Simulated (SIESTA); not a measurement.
SiO2: equation of state with PBE

SiO2:

```
CELL_PARAMETERS angstrom
4.91656 0.00000 0.00000
-2.45828 4.25786 0.00000
0.00000 0.00000 5.43163
ATOMIC_POSITIONS crystal
Si 0.46880 0.00000 0.66667
Si 0.53120 0.53120 0.00000
Si 0.00000 0.46880 0.33333
O 0.73144 0.14454 0.45218
O 0.85546 0.58690 0.11885
O 0.41310 0.26856 0.78551
O 0.26856 0.41310 0.21449
O 0.58690 0.85546 0.88115
O 0.14454 0.73144 0.54782
```

The cell comes from a database or a generator and needn't be the stable form of this composition.

```yaml
Program: SIESTA 5.4.2
Task: equation of state
Functional: PBE
Potentials_or_basis: PseudoDojo 0.4 standard (PBE files)
Basis: DZP (energy shift 0.003 Ry)
Grid_cutoff: 800 Ry
Energy_shift: 0.003 Ry
k_mesh: 6 × 6 × 5
Occupations: fermi-dirac, width 0.05 eV
Spin: no spin polarisation
```

| Item | Value |
| --- | --- |
| Equilibrium volume | 13.18 Å³/atom |
| Bulk modulus at fixed shape and positions | 169 GPa |
| Pressure derivative of the bulk modulus | 4.0 |

Energy against volume, from the lowest point:
```tsv
volume (Å³/atom)	energy (meV/atom)
11.876	80.46
12.129	50.46
12.381	28.15
12.634	12.69
12.887	3.52
13.139	0.00
13.392	1.73
```

All runs of the series together: 12 min on 1 thread of Arm Neoverse V2, with other jobs on the host.

Caveat: the cell was scaled at fixed shape and fractional positions, which overstates the stiffness of a crystal with free parameters, most of all of layers and chains; the basis of atomic orbitals isn't converged, which shifts pressures, moduli and gaps.
